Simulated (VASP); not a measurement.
Set up this calculation in VASP 6.6.1, as the native input.

| Quantity | Value |
| --- | --- |
| Task | single point |
| Functional | PBE |
| Potentials or basis | VASP PAW PBE potentials, release 64 (Au, In_d) |
| Cutoff | 520 eV |
| k mesh | 7 × 7 × 7 |
| Occupations | gaussian, width 0.024 eV |
| Spin | no spin polarisation |
| Further INCAR settings | ALGO = Normal; EDIFF = 1e-06; NBANDS = 26 |

The structure of In2Au lies in POSCAR:

```
In2Au
1.0
    0.0000000000      3.2510000000      3.2510000000
    3.2510000000      0.0000000000      3.2510000000
    3.2510000000      3.2510000000      0.0000000000
Au In
1 2
Direct
    0.0000000000      0.0000000000      0.0000000000
    0.7500000000      0.7500000000      0.7500000000
    0.2500000000      0.2500000000      0.2500000000
```

The input as run:

INCAR

```
SYSTEM = In2Au
PREC = Accurate
ENCUT = 520
EDIFF = 1E-6
ISMEAR = 0
SIGMA = 0.024
LREAL = .False.
LASPH = .True.
NELM = 60
ALGO = Normal
ISIF = 2
LWAVE = .False.
LCHARG = .True.
GGA = PE
LELF = .True.
LVHAR = .True.
NBANDS = 26
```

KPOINTS

```
regular mesh
0
Gamma
  7 7 7
  0 0 0
```

Potentials or basis: VASP PAW PBE potentials, release 64 (Au, In_d).

The run is started by

```console
$ cat potpaw_PBE.64/Au/POTCAR potpaw_PBE.64/In_d/POTCAR > POTCAR
$ mpirun -np 1 vasp_std > vasp.out
```

Results of the run:

- Pressure: 5.6 GPa
- Band gap on the k mesh: none (metal or under the smearing width)

Wall time 64 s on 1 thread of AMD EPYC 7R43 64-Core Processor (Zen 3), on a shared host, peak memory 0.18 GiB.
